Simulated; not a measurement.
What is wrong with this input? (GeSe₂)

The input below was meant for crystalline GeSe₂, with PBE, plane waves and PAW.

```yaml
crystal:
  lattice:
    - [-2.9683150457, 2.9683150457, 4.7856540259]
    - [2.9683150457, -2.9683150457, 4.7856540259]
    - [2.9683150457, 2.9683150457, -4.7856540259]
  atoms:
    - { symbol: Ge, position: [0.75, 0.25, 0.5] }
    - { symbol: Ge, position: [0.0, 0.0, 0.0] }
    - { symbol: Se, position: [0.63704322, 0.625, 0.51204322] }
    - { symbol: Se, position: [0.375, 0.88704322, 0.01204322] }
    - { symbol: Se, position: [0.875, 0.36295678, 0.98795678] }
    - { symbol: Se, position: [0.11295678, 0.125, 0.48795678] }
basis:
  ecutwfc: 420
kpoints:
  mp_grid: { grid: [6, 6, 6] }
hamiltonian:
  xc: pbe
scf:
  occupations: { method: gaussian, width: 0.02 }
output:
  forces: true
  stress: true
  eigenvalues: true
magnetization:
  spin_orbit: true
```

Command:

```bash
dft run input.yaml --threads 1 --pin off --max-ram 2560MiB --backend cpu --events-out ev --progress --plain --runs-dir out
```

The program printed:

```text
Error: inconsistent input (magnetization.spin_orbit, magnetization.noncollinear): true requires noncollinear: true — spin–orbit coupling acts on 2-spinor wavefunctions; set both flags
```

Task: Which fault does the input hold?
A. Cartesian positions typed as fractional ones
B. A relaxation cut at too few steps
C. A cutoff far under the potentials' need
D. A functional's name that the program doesn't know
E. Spin-orbit coupling without non-collinear spin

Result: E. The coupling acts on two-component spinors. The cure is the spin-orbit key removed, as no coupling was intended (to keep it, non-collinear spin must be switched on).

The change to the input:

```diff
-magnetization:
-  spin_orbit: true
```

Result of the mended run: a gap on the mesh of 1.66 eV, a pressure of 2.07 GPa.

Time of the mended run: 29 s on 1 thread of Arm Neoverse V2 (shared host), peak memory 0.5 GiB.

This form isn't the usual stable structure of the compound.